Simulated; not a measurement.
## Ti2O: the effect of functional

The system is Ti2O.

```
Ti O
1.0
     2.87994    0.00000    0.00000
    -1.43997    2.49410    0.00000
     0.00000    0.00000    4.64930
Ti O
2 1
Direct
  0.33333 0.66667 0.72126
  0.66667 0.33333 0.27874
  0.00000 0.00000 0.00000
```

The cell isn't the ideal one: volume scaled by 0.96.

Alike in all runs:

* Program: an electronic-structure code
* Task: single point
* Potentials or basis: all-electron LAPW, scalar-relativistic
* Basis error allowed: 0.002 eV/atom
* k mesh: 10 × 10 × 6
* Occupations: fermi-dirac, width 0.05 eV
* Spin: no spin polarisation

```csv
functional,cutoff,pressure (GPa),largest force (eV/Å)
LDA,327 eV (chosen from the basis error),?,?
PBEsol,328 eV (chosen from the basis error),14.1,1.36
r2SCAN,328 eV (chosen from the basis error),19.3,1.07
```

Question: What does the run with functional LDA give?

Answer: Pressure 7.5 GPa; largest force 1.48 eV/Å.

Caveats: forces of over 1 eV/Å show positions far from the minimum, so gaps and moduli don't describe the material at rest.

Wall-clock times with 3 atoms in the input: LDA single point, 13 s; r2SCAN single point, 14 s; PBEsol single point, 14 s. They ran on 2 threads of Arm Neoverse V1. Each time covers all that its run computed. The hosts were shared, so the times are rough. The program was a development build.
